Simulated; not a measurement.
BaO:

```
Ba O
1.0
     0.00000    2.75000    2.75000
     2.75000    0.00000    2.75000
     2.75000    2.75000    0.00000
Ba O
1 1
Direct
  0.00000 0.00000 0.00000
  0.50000 0.50000 0.50000
```

Base run:

| Property | Result |
| --- | --- |
| Program | unnamed code |
| Functional | LDA |
| Potentials or basis | all-electron LAPW, scalar-relativistic |
| Cutoff | 198 eV (chosen from the basis error) |
| Basis error allowed | 0.001 eV/atom |
| k mesh | 8 × 8 × 8 |
| Occupations | gaussian, width 0.1 eV |
| Spin | no spin polarisation |

Its results: band gap on the k mesh 1.83 eV, direct; pressure -2.8 GPa.

Task: The run is repeated on the same cell with these changes: functional from LDA to PBEsol; occupations from gaussian, width 0.1 eV to gaussian, width 0.02 eV. What comes out?

Result: Band gap on the k mesh 1.86 eV, direct; pressure -0.4 GPa.

Caveats: spin-orbit coupling is left out, which moves the levels of the heavy elements.

A k mesh can miss the band edges.

Wall time of the runs with 2 atoms in the input: PBEsol single point, 4.8 s; LDA single point, 4.9 s. They ran on one thread of Arm Neoverse V2. The times give a sense of scale, and aren't a controlled comparison. The hosts were shared, and the program was a development build.
